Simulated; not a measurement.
Crystal: Bi2Te2Se.

```
CELL_PARAMETERS angstrom
2.16097 1.24764 10.58557
-2.16097 1.24764 10.58557
0.00000 -2.49527 10.58557
ATOMIC_POSITIONS crystal
Bi 0.39172 0.39172 0.39172
Bi 0.60828 0.60828 0.60828
Te 0.78040 0.78040 0.78040
Te 0.21960 0.21960 0.21960
Se 0.00000 0.00000 0.00000
```

The cell is a database's computed one.

Base run:

```yaml
Program: an electronic-structure code
Functional: BLYP
Potentials_or_basis: all-electron LAPW, scalar-relativistic
Cutoff: 190 eV
Density_cutoff: 762 eV
Basis_error_allowed: 0.002 eV/atom
k_mesh: 7 × 7 × 7
Occupations: fermi-dirac, width 0.05 eV
Spin: no spin polarisation
```

Its results: band gap on the k mesh 0.52 eV, direct; pressure 4.0 GPa; largest force 0.346 eV/Å.

Q: After a change of settings the same cell gave: band gap on the k mesh 0.73 eV, direct; pressure 0.1 GPa; largest force 0.057 eV/Å. Which change was it?
A. functional from BLYP to r2SCAN
B. functional from BLYP to PBEsol; basis error allowed from 0.002 eV/atom to 0.001 eV/atom
C. functional from BLYP to LDA
D. functional from BLYP to PBEsol

A: A.

r2SCAN gives the wider gap, since meta-GGAs in the generalised Kohn-Sham scheme recover part of the derivative discontinuity.

Caveats: spin-orbit coupling is left out, which as a rule narrows the gap of such compounds by several tenths of an eV.

Not every run made on this cell is shown here.

Wall time of the runs with 5 atoms in the input: LDA band structure, 12 s; BLYP band structure, 12 s; PBEsol band structure, 12 s; r2SCAN band structure, 14 s; PBEsol single point, 50 s. They ran on 4 threads of AMD EPYC 7R43 (Zen 3) or AMD EPYC 9R45 (Zen 5). Each time covers all that its run computed. The hosts were shared with other jobs. The program was a development build.
